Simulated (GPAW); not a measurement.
Runs of GPAW 26.7.0 on ZnS (Wurtzite-2H). Symmetry: P6_3mc, No. 186, hexagonal system. Conventional cell: a = 3.811 Å, b = 3.811 Å, c = 6.234 Å, α = 90.00°, β = 90.00°, γ = 120.00°. Around Zn (site symmetry 3m) lie 4 S at 2.31 to 2.40 Å. S (site symmetry 3m) has 4 Zn at 2.31 to 2.40 Å as nearest neighbours. 

| task | level | potentials or basis | cell | k mesh | band path | band points | optimizer | fmax | max steps | gap on the mesh (eV) | pressure (GPa) | relaxed volume (Å³/atom) | largest force (eV/Å) |
| --- | --- | --- | --- | --- | --- | --- | --- | --- | --- | --- | --- | --- | --- |
| band structure | vdW-DF | GPAW PAW data sets (gpaw-data 1.2.1), pw | as given | 6 × 6 × 3 | GMKGALHA,LM,KH | 80 | - | - | - | (a) | - | - | 0.36 |
| single point | PBE | GPAW PAW data sets (gpaw-data 1.2.1), pw | atoms moved at random, drawn with an rms of 0.05 Å | 8 × 8 × 5 | - | - | - | - | - | 2.19 | 2.5 | - | 0.67 |
| relaxation of cell and atoms | AM05 | PAW data sets generated in the run's folder for this functional, pw | relaxed | 6 × 6 × 3 | - | - | LBFGS | 0.01 eV/Å | 100 | (c) | 0.0 | 19.39 | 0.01 |
| relaxation of cell and atoms | r2SCAN | GPAW PAW data sets (gpaw-data 1.2.1), pw | relaxed | 6 × 6 × 3 | - | - | BFGS | 0.02 eV/Å | 40 | 2.82 | 0.1 | 19.45 | 0.01 |
| band structure | r4SCAN | GPAW PAW data sets (gpaw-data 1.2.1), pw | as given | 6 × 6 × 3 | GMKGALHA,LM,KH | 80 | - | - | - | (b) | -0.9 | - | 0.33 |

Alike in all rows: no spin polarisation; cutoff (eV) 600; smearing fermi-dirac 0.05 eV.

Fill in the values left out.

(a) 2.45; (b) 2.75; (c) 2.24.

Caveats: the PAW data sets were made with another functional, which shifts forces and pressure a little (some runs); the real-space grid changes only in steps as the cell moves (some runs).

Wall-clock times with 4 atoms in the input: vdW-DF band structure, 2.6 min; PBE single point, 4.4 min; AM05 cell relaxation, 4.9 min; r4SCAN band structure, 8.1 min; r2SCAN cell relaxation, 23 min. They ran on one thread of Arm Neoverse V1. Each time covers all that its run computed. The hosts were shared with other jobs.
